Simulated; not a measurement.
**Telling polymorphs of BaCrO₄ apart by ¹³⁷Ba**

Computed with an electronic-structure code: DFT, r2SCAN, plane waves and PAW, scalar-relativistic, 500 eV cutoff. Q(¹³⁷Ba) = 236.0 mb, I = 3/2. The cells come from the Materials Project (computed, not necessarily observed phases), with the atoms as given. Forces reach 0.4 eV/Å in them. Spin–orbit coupling is left out, which moves gradients at and beside heavy atoms (Ba) by some per cent and at some sites by far more.

Question: Rank the structures by their largest ¹³⁷Ba |C_Q|, smallest first.
A. P2_12_12_1, 24 atoms in the cell run; Ba site: 11 O at 2.73–3.26 Å; also 1 O at 3.74 Å
B. Pnma, 24 atoms in the cell run; Ba site: 12 O at 2.75–3.31 Å

Answer: A (38.5 MHz), B (49.3 MHz).

Cost: of two timed runs behind this, the shorter needed 57 s of wall time and the longer 3.5 min, on one thread of Arm Neoverse V1 or Intel Xeon 6975P-C (Granite Rapids). Shared hosts; development build.
